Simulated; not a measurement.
Runs of the program on CoGe. The structure is cubic, space group P2_13 (No. 198). The conventional cell has a = 4.579 Å, b = 4.579 Å, c = 4.579 Å, α = 90.00°, β = 90.00°, γ = 90.00°. Around Ge (site symmetry 3) lie 7 Co at 2.36 to 2.57 Å. Around Co (site symmetry 3) lie 7 Ge at 2.36 to 2.57 Å. The cell is a database's computed one.

| spin | fixed moment (μB) | pressure (GPa) | moment (μB) | largest force (eV/Å) |
| --- | --- | --- | --- | --- |
| collinear, ferromagnetic start | 12.0 | 36.9 | 12.00 | 0.79 |
| collinear, ferromagnetic start | 6.0 | (b) | 6.00 | 0.31 |
| collinear, ferromagnetic start | 4.0 | 5.1 | 4.00 | 0.06 |
| collinear, ferromagnetic start | 2.0 | 0.9 | 2.00 | 0.01 |
| collinear, program default start | 0.0 | -1.2 | 0.00 | 0.03 |
| collinear, ferromagnetic start | 8.0 | (a) | 8.00 | 0.55 |
| collinear, ferromagnetic start | 16.0 | 57.1 | 16.00 | 1.30 |
| collinear, ferromagnetic start | 10.0 | 28.1 | 10.00 | 0.67 |

Alike in all rows: task single point; level PBEsol; potentials or basis built-in PAW; cell as given; k mesh 5 × 5 × 5; cutoff (eV) 420; smearing fermi-dirac 0.05 eV.

Question: Fill in the values left out.

Answer: (a) 19.3; (b) 11.7.

Caveats: the total moment is fixed, so each spin has its own Fermi level; the PAW data sets come from PBE, with cores solved anew for the run's functional, which leaves a small shift of forces and pressure; the thresholds are loose for stress; the pressure on the cell as given is tens of GPa (some runs); forces of over 1 eV/Å show positions far from the minimum, so gaps and moduli don't describe the material at rest (some runs).

Run times: 8 timed runs behind this (PBEsol single point; inputs of 8 atoms) took 3.9 to 7.9 s of wall time each (median 5.3 s), on 4 threads of Arm Neoverse V2. Launch command: `dft run input.yaml --threads 4 --pin off --max-ram 11264MiB --backend cpu --events-out ev --progress --plain --runs-dir out`. The hosts were shared, and the program was a development build.
